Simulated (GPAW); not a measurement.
# Nb3Si (Pm-3m) in GPAW: single point with PBE

Aim: the single point of Nb3Si with PBE.

Program: GPAW 26.7.0. These are calculated values, not measurements. Logs are shortened: lines on timing, memory, paths and dates and some standing lists are left out, and cuts for length are marked. The log counts tension as positive stress, the text compression.

## Step 1: The structure

It takes space group Pm-3m (No. 221, cubic). The conventional cell has a = 4.220 Å, b = 4.220 Å, c = 4.220 Å, α = 90.00°, β = 90.00°, γ = 90.00°. Nb (site symmetry 4/mmm) has 8 Nb at 2.98 Å and 4 Si at 2.98 Å as nearest neighbours. Si (site symmetry m-3m) is surrounded by 12 Nb at 2.98 Å.

## Step 2: Single point, PBE

run.py reads:

```python
from ase.dft.bandgap import bandgap
from ase.io import read, write
from ase.units import GPa
from gpaw import GPAW, PW

atoms = read('POSCAR')

calc = GPAW(mode=PW(500),
            xc='PBE',
            kpts={'size': (5, 5, 5), 'gamma': True},
            occupations={'name': 'fermi-dirac', 'width': 0.05},
            nbands=40,
            maxiter=120,
            txt='gpaw.txt')
atoms.calc = calc
energy = atoms.get_potential_energy()
forces = atoms.get_forces()
stress = atoms.get_stress()
calc.write('gs.gpw')
write('result.traj', atoms)
print(f'Energy: {energy:.6f} eV')
print('Forces (eV/A):')
print(forces.round(4))
print('Stress (GPa):', (stress / GPa).round(3))
print('Fermi level:', round(calc.get_fermi_level(), 4), 'eV')
print(f'Gap: {bandgap(calc)[0]:.4f} eV, direct: {bandgap(calc, direct=True)[0]:.4f} eV')
```

POSCAR reads:

```
Nb3Si
1.0
    4.2200000000      0.0000000000      0.0000000000
    0.0000000000      4.2200000000      0.0000000000
    0.0000000000      0.0000000000      4.2200000000
Nb Si
3 1
Direct
    0.5000000000      0.5000000000      0.0000000000
    0.5000000000      0.0000000000      0.5000000000
    0.0000000000      0.5000000000      0.5000000000
    0.0000000000      0.0000000000      0.0000000000
```

Potentials or basis: GPAW PAW data sets (gpaw-data 1.2.1), pw.

The run is started by

```console
$ OMP_NUM_THREADS=1 python run.py
```

gpaw.txt:

```text
__  _  _
 | _ |_)|_||  |
 |__||  | ||/\| - 26.7.0

Input parameters:
  mode=PW(ecut=500.0),
  kpts=MonkhorstPack(size=(5, 5, 5), gamma=True),
  maxiter=120,
  nbands=40,
  occupations=Occupations(name='fermi-dirac', width=0.05),
  xc=XC(name='PBE')

Diagonalizing LCAO Hamiltonian
Converting LCAO to pw mode
    .---------.
   /|         |
  / |         |
 *  |         |
 | Nb         |
 |  .---------.
 | /  Nbb    /
 |/         /
 Si--------*

Atoms  # Å, Bohr magnetons
|   | symbol |        x |        y |        z |    initial magnetic moments |
|---|--------|----------|----------|----------|-----------------------------|
| 0 |     Nb | 2.110000 | 2.110000 | 0.000000 | ( 0.0000,  0.0000,  0.0000) |
| 1 |     Nb | 2.110000 | 0.000000 | 2.110000 | ( 0.0000,  0.0000,  0.0000) |
| 2 |     Nb | 0.000000 | 2.110000 | 2.110000 | ( 0.0000,  0.0000,  0.0000) |
| 3 |     Si | 0.000000 | 0.000000 | 0.000000 | ( 0.0000,  0.0000,  0.0000) |

Unit cell  # Å
| periodic |        x |        y |        z |  lengths |    angles |
|----------|----------|----------|----------|----------|-----------|
|      yes | 4.220000 | 0.000000 | 0.000000 | 4.220000 | 90.000000 |
|      yes | 0.000000 | 4.220000 | 0.000000 | 4.220000 | 90.000000 |
|      yes | 0.000000 | 0.000000 | 4.220000 | 4.220000 | 90.000000 |

Number of symmetries: 48
Symmetry operations  # r_c * U_cc + t_c -> r_c
|    | kind |            matrix            |
|----|------|------------------------------|
|  0 |  E   |  1, 0, 0,  0, 1, 0,  0, 0, 1 |
|  1 |  σ   |  1, 0, 0,  0, 1, 0,  0, 0,-1 |
|  2 |  σ   |  1, 0, 0,  0, 0, 1,  0, 1, 0 |
|  3 |  C4  |  1, 0, 0,  0, 0, 1,  0,-1, 0 |
|  4 |  C4  |  1, 0, 0,  0, 0,-1,  0, 1, 0 |
|  5 |  σ   |  1, 0, 0,  0, 0,-1,  0,-1, 0 |
|  6 |  σ   |  1, 0, 0,  0,-1, 0,  0, 0, 1 |
|  7 |  C2  |  1, 0, 0,  0,-1, 0,  0, 0,-1 |
|  8 |  σ   |  0, 1, 0,  1, 0, 0,  0, 0, 1 |
|  9 |  C2  |  0, 1, 0,  1, 0, 0,  0, 0,-1 |
| 10 |  C3  |  0, 1, 0,  0, 0, 1,  1, 0, 0 |
| 11 |  S6  |  0, 1, 0,  0, 0, 1, -1, 0, 0 |
| 12 |  S6  |  0, 1, 0,  0, 0,-1,  1, 0, 0 |
| 13 |  C3  |  0, 1, 0,  0, 0,-1, -1, 0, 0 |
| 14 |  C4  |  0, 1, 0, -1, 0, 0,  0, 0, 1 |
| 15 |  S4  |  0, 1, 0, -1, 0, 0,  0, 0,-1 |
| 16 |  C3  |  0, 0, 1,  1, 0, 0,  0, 1, 0 |
| 17 |  S6  |  0, 0, 1,  1, 0, 0,  0,-1, 0 |
| 18 |  σ   |  0, 0, 1,  0, 1, 0,  1, 0, 0 |
| 19 |  C4  |  0, 0, 1,  0, 1, 0, -1, 0, 0 |
| 20 |  C2  |  0, 0, 1,  0,-1, 0,  1, 0, 0 |
| 21 |  S4  |  0, 0, 1,  0,-1, 0, -1, 0, 0 |
| 22 |  S6  |  0, 0, 1, -1, 0, 0,  0, 1, 0 |
| 23 |  C3  |  0, 0, 1, -1, 0, 0,  0,-1, 0 |
| 24 |  S6  |  0, 0,-1,  1, 0, 0,  0, 1, 0 |
| 25 |  C3  |  0, 0,-1,  1, 0, 0,  0,-1, 0 |
| 26 |  C4  |  0, 0,-1,  0, 1, 0,  1, 0, 0 |
| 27 |  σ   |  0, 0,-1,  0, 1, 0, -1, 0, 0 |
| 28 |  S4  |  0, 0,-1,  0,-1, 0,  1, 0, 0 |
| 29 |  C2  |  0, 0,-1,  0,-1, 0, -1, 0, 0 |
| 30 |  C3  |  0, 0,-1, -1, 0, 0,  0, 1, 0 |
| 31 |  S6  |  0, 0,-1, -1, 0, 0,  0,-1, 0 |
| 32 |  C4  |  0,-1, 0,  1, 0, 0,  0, 0, 1 |
| 33 |  S4  |  0,-1, 0,  1, 0, 0,  0, 0,-1 |
| 34 |  S6  |  0,-1, 0,  0, 0, 1,  1, 0, 0 |
| 35 |  C3  |  0,-1, 0,  0, 0, 1, -1, 0, 0 |
| 36 |  C3  |  0,-1, 0,  0, 0,-1,  1, 0, 0 |
| 37 |  S6  |  0,-1, 0,  0, 0,-1, -1, 0, 0 |
| 38 |  σ   |  0,-1, 0, -1, 0, 0,  0, 0, 1 |
| 39 |  C2  |  0,-1, 0, -1, 0, 0,  0, 0,-1 |
| 40 |  σ   | -1, 0, 0,  0, 1, 0,  0, 0, 1 |
| 41 |  C2  | -1, 0, 0,  0, 1, 0,  0, 0,-1 |
| 42 |  C2  | -1, 0, 0,  0, 0, 1,  0, 1, 0 |
| 43 |  S4  | -1, 0, 0,  0, 0, 1,  0,-1, 0 |
| 44 |  S4  | -1, 0, 0,  0, 0,-1,  0, 1, 0 |
| 45 |  C2  | -1, 0, 0,  0, 0,-1,  0,-1, 0 |
| 46 |  C2  | -1, 0, 0,  0,-1, 0,  0, 0, 1 |
| 47 |  i   | -1, 0, 0,  0,-1, 0,  0, 0,-1 |

BZ-sampling:
  Number of BZ points: 125
  Number of IBZ points: 10

  Monkhorst-Pack size: [5, 5, 5]
  Monkhorst-Pack shift: [0, 0, 0]

K-points  # in reciprocal-cell coordinates
|   |                                coordinates |     weight |
|---|--------------------------------------------|------------|
| 0 | (  0.00000000,   0.00000000,   0.00000000) | 0.00800000 |
| 1 | (  0.20000000,   0.00000000,   0.00000000) | 0.04800000 |
| 2 | (  0.20000000,   0.20000000,   0.00000000) | 0.09600000 |
| 3 | (  0.20000000,   0.20000000,   0.20000000) | 0.06400000 |
| 4 | (  0.40000000,   0.00000000,   0.00000000) | 0.04800000 |
| 5 | (  0.40000000,   0.20000000,   0.00000000) | 0.19200000 |
| 6 | (  0.40000000,   0.20000000,   0.20000000) | 0.19200000 |
| 7 | (  0.40000000,   0.40000000,   0.00000000) | 0.09600000 |
| 8 | (  0.40000000,   0.40000000,   0.20000000) | 0.19200000 |
| 9 | (  0.40000000,   0.40000000,   0.40000000) | 0.06400000 |

Plane wave coefficients: 1935
Cutoff: 500.0 eV

Spin-components: 1 (collinear spins)
Bands:           40
Projectors:      23
Spin-degeneracy: 2
Datatype:        complex128

Parallelization:
  kpt:    1
  domain: 1
  band:   1

Density:
  Valence electrons: 43.0
  Components: 1
  Grid points: [24 24 24]
  Charge: 0.0  # |e|

Potential:
  Grid points: [24 24 24]

species:
  Nb:
    name:    Niobium
    Z:       41.0
    valence: 13
    core:    28
    charge:  0.0  # [|e|]
    compensation charges:
      type: gauss
      rc: 0.40  # [Å]
      lmax: 2
    cutoffs:
      filter: 2.35  # [Å]
      core: 1.51  # [Å]
    projectors
    | kind |    occ | energy [eV] | rcut [Å] |
    |------|--------|-------------|----------|
    |   4s |  2.000 |     -58.361 |    1.323 |
    |   5s |  1.000 |      -3.980 |    1.323 |
    |   4p |  6.000 |     -34.526 |    1.323 |
    |   5p |  0.000 |      -1.111 |    1.323 |
    |   4d |  4.000 |      -3.041 |    1.244 |
    |    d |        |      24.171 |    1.244 |

    Using partial waves for Nb as LCAO basis

  Si:
    name:    Silicon
    Z:       14.0
    valence: 4
    core:    10
    charge:  0.0  # [|e|]
    compensation charges:
      type: gauss
      rc: 0.33  # [Å]
      lmax: 2
    cutoffs:
      filter: 1.86  # [Å]
      core: 2.06  # [Å]
    projectors
    | kind |    occ | energy [eV] | rcut [Å] |
    |------|--------|-------------|----------|
    |   3s |  2.000 |     -10.812 |    1.058 |
    |   3p |  2.000 |      -4.081 |    1.058 |
    |    s |        |      16.399 |    1.058 |
    |    p |        |      23.130 |    1.058 |
    |    d |        |       0.000 |    1.058 |

    Using partial waves for Si as LCAO basis

Reference energy: -319604.787618  # eV

eigensolver:
  PPCG
  Converge bands: occupied
  niter=2

density mixing:
  MSR1-Mixer
  Pratt-step length: 0.05
  Maximum mixing coefficient: 0.75
  Old densities: 10
  SVD Regularization: 0.005
  Good broyden scale: 1.0
  Trust region scale: 1.0
  Backstep threshold: 4.0
  History deletion threshold: 6.0
  Fourier metric: weight=20.0, sigma=0.015

occupation numbers:
  Fermi-Dirac:
    width: 0.0500  # eV

poisson solver:
  ecut: 4000.0  # eV

xc functional:
  name: PBE with 2 nearest neighbor stencil

convergence criteria:
- Maximum [total energy] change in last 3 cyles: 0.0005 eV / valence electron
- Maximum integral of absolute [dens]ity change: 0.0001 electrons / valence electron
- Maximum integral of absolute [eigenst]ate change: 4e-08 eV^2 / valence electron
maximum number of iterations: 120

SCF iterations
|iter     | |      energy | eigst |  dens |
|---------|-|-------------|-------|-------|
|iter:   1| |  -39.303788 | +0.11 |       |
|iter:   2| |  -38.942341 | -2.07 | -0.99 |
|iter:   3| |  -37.949533 | -0.65 | -1.01 |
|iter:   4| |  -37.095731 | -1.54 | -1.31 |
|iter:   5| |  -37.081837 | -3.27 | -1.90 |
|iter:   6| |  -37.084024c| -4.03 | -2.22 |
|iter:   7| |  -37.083940c| -5.58 | -3.29 |
|iter:   8| |  -37.083946c| -6.92 | -3.95 |
|iter:   9| |  -37.083944c| -7.92c| -4.91c|

Converged in 9 steps
Energy contributions relative to reference atoms: (reference = -319604.787618)

Energy contributions:
  Kinetic:         -24.068906
  Coulomb:           6.289911
  Zero:             -0.107235
  External:          0.000000
  Xc:              -19.182688
  Entropy:          -0.030052
  Spinorbit:         0.000000
  ----------------------------
  Free energy:     -37.098970
  Extrapolated:    -37.083944

dipole moment: (-24.596565, -24.596565, -24.596565)  # |e|*Ang

Fermi level: 9.781
Eigenvalues  # (at kpt = [0.000, 0.000, 0.000])
| band index |      eig [eV] | occ [0-2] |
|------------|---------------|-----------|
|          0 |       -44.966 |     2.000 |
|        ... |               |           |
|         14 |         7.094 |     2.000 |
|         15 |         7.094 |     2.000 |
|         16 |         7.437 |     2.000 |
|         17 |         7.437 |     2.000 |
|         18 |         7.437 |     2.000 |
|         19 |         9.456 |     1.997 |
|         20 |         9.456 |     1.997 |
|         21 |         9.456 |     1.997 |
|         22 |        11.257 |     0.000 |
|         23 |        11.257 |     0.000 |
|         24 |        11.257 |     0.000 |
|         25 |        13.267 |     0.000 |
|         26 |        13.267 |     0.000 |
|         27 |        13.277 |     0.000 |
|         28 |        14.363 |     0.000 |
|         29 |        15.045 |     0.000 |
|        ... |               |           |
|         39 |        27.888 |     0.000 |

No gap
No difference between direct/indirect transitions

Forces  # eV/Ang
|        x |        y |        z |
|----------|----------|----------|
| -0.00000 | -0.00000 |  0.00000 |  # Nb   0
| -0.00000 |  0.00000 | -0.00000 |  # Nb   1
|  0.00000 |  0.00000 |  0.00000 |  # Nb   2
| -0.00000 |  0.00000 |  0.00000 |  # Si   3

Stress tensor  # eV/Ang^3
|        x |        y |        z |
|----------|----------|----------|
| 0.101009 | 0.000000 | 0.000000 |
| 0.000000 | 0.101009 | 0.000000 |
| 0.000000 | 0.000000 | 0.101009 |

# Writing to gs.gpw (mode='')
```

Wall time 18 s (1 thread of Arm Neoverse V1, shared host); peak memory 0.17 GiB.

Results:

```
Free energy            : -37.0990 eV
Pressure               : -16.2 GPa
Band gap on the k mesh : none (metal or under the smearing width)
```

Levels at points of the mesh, in eV from the Fermi level:
```tsv
k point	band 18	band 19	band 20	band 21	band 22	band 23	band 24	band 25	band 26	band 27
(0.00, 0.00, 0.00)	-2.34	-2.34	-0.33	-0.33	-0.33	1.48	1.48	1.48	3.49	3.49
```

Caveat: the cutoff is short for stress and forces, so pressures can be off by a GPa or more; so large a pressure means that the cell lies far from this level's equilibrium, or that cutoff or potentials fall short.
